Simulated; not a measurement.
The system is CaF2 (Fluorite).

```
CELL_PARAMETERS angstrom
0.00000 2.73100 2.73100
2.73100 0.00000 2.73100
2.73100 2.73100 0.00000
ATOMIC_POSITIONS crystal
Ca 0.00000 0.00000 0.00000
F 0.75000 0.75000 0.75000
F 0.25000 0.25000 0.25000
```

| Property | Result |
| --- | --- |
| Program | unnamed code |
| Task | relaxation of cell and atoms |
| Functional | LDA |
| Potentials or basis | built-in PAW |
| Cutoff | 420 eV (not typed: the program's choice for these potentials) |
| k mesh | 8 × 8 × 8 |
| Occupations | fermi-dirac, width 0.05 eV |
| Spin | no spin polarisation |

At the start: volume 13.58 Å³/atom.

How do energy, volume and symmetry change on relaxing?

It ends after 7 steps and the volume is 12.59 Å³/atom (-7.3 %); space group Fm-3m (No. 225, to 0.05 Å).

Step by step:
```tsv
step	energy change (eV)	largest force (eV/Å)	volume (Å³)
1	0.0000	0.0000	40.74
2	-0.0719	0.0000	38.19
3	-0.0737	0.0000	37.95
4	-0.0736	0.0000	37.97
5	-0.0637	0.0000	37.97
6	-0.0650	0.0000	37.77
7	-0.0642	0.0000	37.77
```

Final structure:
```cif
data_structure
_symmetry_space_group_name_H-M 'P 1'
_symmetry_Int_Tables_number 1
_cell_length_a 3.7662
_cell_length_b 3.7662
_cell_length_c 3.7662
_cell_angle_alpha 60.000
_cell_angle_beta 60.000
_cell_angle_gamma 60.000
_cell_volume 37.77
loop_
_atom_site_label
_atom_site_type_symbol
_atom_site_fract_x
_atom_site_fract_y
_atom_site_fract_z
_atom_site_occupancy
Ca1 Ca 0.00000 0.00000 0.00000 1
F1 F 0.75000 0.75000 0.75000 1
F2 F 0.25000 0.25000 0.25000 1
```

Caveat: the plane-wave basis is chosen anew once the cell has moved, so the energies of steps on either side of that aren't comparable; the pressure holds a Pulay correction of +0.9 GPa for the finite cutoff; the PAW data sets come from PBE, with cores solved anew for the run's functional, which leaves a small shift of forces and pressure.

Run time: the LDA cell relaxation behind this (3 atoms in its input) took 4 s of wall time on 2 threads of Arm Neoverse V1, with a peak memory of 0.28 GiB. Launch command: `dft run input.yaml --threads 2 --pin off --max-ram 5632MiB --backend cpu --events-out ev --progress --plain --runs-dir out`. The host was shared, so the time is rough. The program was a development build.
